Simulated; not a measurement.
**NbAs2: the cell at several levels of theory**

The task here is to estimate one member of a computed series from the others.

Code: an electronic-structure code. PAW datasets, plane waves, zero pressure. (Simulation; spin polarisation is off.)

**The cell**

It is monoclinic, C2/m (No. 12); conventional cell a = 9.368 Å, b = 3.396 Å, c = 7.799 Å, β = 119.4°, 18.01 Å³ an atom. Nb has 8 As at 2.66–2.74 Å and 1 Nb at 3.04 Å; As has 5 Nb at 2.70–2.74 Å and 3 As at 2.98–3.07 Å; As has 1 As at 2.44 Å and 3 Nb at 2.66–2.67 Å.

As a file:

```cif
data_structure
_symmetry_space_group_name_H-M 'C2/m'
_symmetry_Int_Tables_number 12
_cell_length_a 9.3680
_cell_length_b 3.3960
_cell_length_c 7.7990
_cell_angle_alpha 90.000
_cell_angle_beta 119.420
_cell_angle_gamma 90.000
_cell_volume 216.12
loop_
_atom_site_label
_atom_site_type_symbol
_atom_site_symmetry_multiplicity
_atom_site_Wyckoff_symbol
_atom_site_fract_x
_atom_site_fract_y
_atom_site_fract_z
_atom_site_occupancy
Nb1 Nb 4 i 0.65740 0.50000 0.19650 1
As1 As 4 i 0.90590 0.50000 0.10840 1
As2 As 4 i 0.86000 0.00000 0.47200 1
```

Set-up of the first run:

input.yaml reads:

```yaml
crystal:
  lattice:
    - [4.684, -1.698, 0.0]
    - [4.684, 1.698, 0.0]
    - [-3.8309299028, 0.0, 6.79325968]
  atoms:
    - { symbol: Nb, position: [0.1574, 0.1574, 0.1965] }
    - { symbol: Nb, position: [0.8426, 0.8426, 0.8035] }
    - { symbol: As, position: [0.4059, 0.4059, 0.1084] }
    - { symbol: As, position: [0.5941, 0.5941, 0.8916] }
    - { symbol: As, position: [0.86, 0.86, 0.472] }
    - { symbol: As, position: [0.14, 0.14, 0.528] }
kpoints:
  mp_grid: { grid: [8, 8, 4] }
hamiltonian:
  xc: pbe
scf:
  occupations: { method: fermi_dirac, width: 0.02 }
relax:
  f_tol: 0.005
  cell: {}
```

Command:

```console
$ dft run input.yaml --threads 2 --pin off --max-ram 20275MiB --backend cpu --events-out ev --progress --plain --runs-dir out
```

Among the steps run: Relaxation with PBE; r2SCAN: cell and atoms; Relaxing with PBEsol; LDA: cell and atoms.

One of the session's tables, all rows but one given; the rest of the session is left out.

```
 level  a (Å)  b (Å)  c (Å)  volume (Å³/atom)
   PBE  9.435  3.411  7.866            18.381
r2SCAN  9.374  3.418  7.838            18.217
PBEsol  9.334  3.363  7.771            17.708
   LDA      ?      ?      ?                 ?
```

**Question.** Estimate the row for LDA.

The run gave: a (Å): 9.275; b (Å): 3.344; c (Å): 7.721; volume (Å³/atom): 17.389. In the column «a (Å)» it is the lowest.

In words: The first relaxation changed the volume by +2.1 % from the start. The volume runs from LDA (least) to PBE (most), a spread of 5.7 %, or 1.9 % in length if all axes shared it alike.

Wall time of the runs with 6 atoms in the input: PBE relaxation, 41 s; LDA relaxation, 45 s; PBEsol relaxation, 46 s; r2SCAN relaxation, 97 s. They ran on 2 threads of AMD EPYC 7R13 (Zen 3). This isn't a like-for-like benchmark. The hosts were shared, and the program was a development build.
